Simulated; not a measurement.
A run on NbInS2 that went wrong

Intended: NbInS2, PBE, plane waves and PAW. The input:

```yaml
crystal:
  lattice:
    - [3.3388606147, 0.0, 0.0]
    - [-1.6694303073, 2.891538112, 0.0]
    - [0.0, 0.0, 8.74560753]
  atoms:
    - { symbol: Nb, position: [0.6666666667, 0.3333333333, 0.5] }
    - { symbol: In, position: [0.3333333333, 0.6666666667, 0.0] }
    - { symbol: S, position: [0.3333333333, 0.6666666667, 0.67894648] }
    - { symbol: S, position: [0.3333333333, 0.6666666667, 0.32105352] }
basis:
  ecutwfc: 420
kpoints:
  mp_grid: { grid: [1, 1, 1] }
hamiltonian:
  xc: pbe
scf:
  occupations: { method: gaussian, width: 0.1 }
output:
  forces: true
  stress: true
  eigenvalues: true
```

The program printed (HF is the Harris–Foulkes energy, dr2 the density residual in eV):

```text
Pseudopotential: Nb, paw, valence charge 13, recommended cutoff 420 eV (normal)
Pseudopotential: In, paw, valence charge 13, recommended cutoff 420 eV (normal)
Pseudopotential: S, paw, valence charge 6, recommended cutoff 420 eV (normal)
Crystal: 4 atoms, lattice volume = 84.434 Å³
Basis set: ecut = 420 eV, 1685 PW (Γ), exchange–correlation on 48×48×120 points (8 copies of the dense FFT grid, shifted against one another)
Bands: 23, of which v1, the nominal top of the filled ones, is band 19 counted from 1 (18 counted from 0)
Symmetry: 12 space group operations
Space group: P-6m2 (ITA 187), of the structure as read, at distance tolerance 4.4e-5 Å
k-points: 1
Initial density: superposition of atomic densities, corrected by the library's trained network
SCF iter   1: HF=-11955.605696 eV  Δρ=7.10e-2  dr2=1.31e1
SCF iter   2: HF=-11954.258750 eV  Δρ=3.54e-2  dr2=2.42e0
SCF iter   3: HF=-11954.028080 eV  Δρ=9.60e-3  dr2=8.45e-2
SCF iter   4: HF=-11954.042409 eV  Δρ=1.37e-3  dr2=1.91e-3
SCF iter   5: HF=-11954.043298 eV  Δρ=3.33e-4  dr2=2.47e-4
SCF iter   6: HF=-11954.043397 eV  Δρ=8.69e-5  dr2=1.14e-5
SCF iter   7: HF=-11954.043367 eV  Δρ=1.70e-5  dr2=3.82e-7
SCF iter   8: F=-11954.043367 eV  HF=-11954.043367 eV  Δρ=4.43e-6  dr2=2.29e-8
SCF 1 converged in 8 iterations: F = -11954.043367 eV  dr2 = 2.29e-8
SCF converged after 8 iterations
Free energy (F): -11954.043367 eV
E sigma→0 (E₀):  -11954.043367 eV
Fermi energy:    12.667898 eV
--- Forces (eV/Å), atoms counted from 1 ---
  atom   1  Nb     0.00000000     0.00000000     0.00000000
  atom   2  In    -0.00000000     0.00000000     0.00000000
  atom   3  S     -0.00000000     0.00000000    -4.17482412
  atom   4  S     -0.00000000     0.00000000     4.17482412
--- Stress (GPa, compression-positive) ---
        9.584903      -0.000000       0.000000
       -0.000000       9.584903       0.000000
        0.000000       0.000000       5.612386
  P = ⅓ Tr σ = 8.2607 GPa (82.607 kbar)
```

**Question.** What is the cause?
A. An atom listed twice
B. Starting moments without spin polarisation
C. One k-point for a metal
D. Lattice vectors converted from bohr twice
E. Fixed occupations on a metal

**Answer.** C. One point can't sample a Fermi surface. The cure is a converged mesh.

Fix:

```diff
 kpoints:
-  mp_grid: { grid: [1, 1, 1] }
+  mp_grid: { grid: [15, 15, 6] }
```

The mended run converges, with no gap, a largest force of 0.158 eV/Å. The faulty run's energy lay 962 meV per atom higher.

Of two timed runs behind this (PBE single point; inputs of 4 atoms), the shorter took 0.39 s of wall time and the longer 5.3 s, on 2 threads (processor not recorded). The program was a development build.
